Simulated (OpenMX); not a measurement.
Runs of OpenMX 3.8.5 on InBi. It takes space group P4/nmm (No. 129, tetragonal). The conventional cell has a = 4.959 Å, b = 4.959 Å, c = 4.840 Å, α = 90.00°, β = 90.00°, γ = 90.00°. Around Bi (site symmetry 4mm) lie 4 In at 3.12 Å. In (site symmetry -4m2) is surrounded by 4 Bi at 3.12 Å and 4 In at 3.51 Å. 

| task | cell | gap on the mesh (eV) | largest force (eV/Å) |
| --- | --- | --- | --- |
| single point | atom 3 moved by [-0.0215, 0.0, -0.021] A | none | 0.43 |
| single point | atom 3 moved by [0.0215, 0.0, 0.021] A | none | (a) |
| single point | as given | none | 0.39 |
| single point | atom 1 moved by [-0.0215, 0.0, -0.021] A | none | 0.39 |
| single point | atom 1 moved by [0.0215, 0.0, 0.021] A | none | 0.48 |

Alike in all rows: level PBE; potentials or basis OpenMX 2013 PBE set, Bi8.0-s3p2d2f1, In7.0-s3p2d2, grid cutoff 700 Ry; no spin polarisation; k mesh 5 × 5 × 5; smearing fermi-dirac 0.05 eV.

Fill in the values left out.

(a) 0.44.

Caveats: spin-orbit coupling is left out, which moves the levels of the heavy elements; the basis of atomic orbitals isn't converged, which shifts pressures, moduli and gaps.

A k mesh can miss the band edges, and the runs leave out spin-orbit coupling on Bi, In.

A gap of «none» marks a metal or a gap under the smearing width.

Run times: 5 timed runs behind this (PBE single point; inputs of 4 atoms) took 8.1 to 9.8 min of wall time each (median 8.9 min), on one thread of Arm Neoverse N1. Launch command: `openmx InBi.dat -nt 1 > InBi.std`. The hosts were shared with other jobs, which can slow a run.
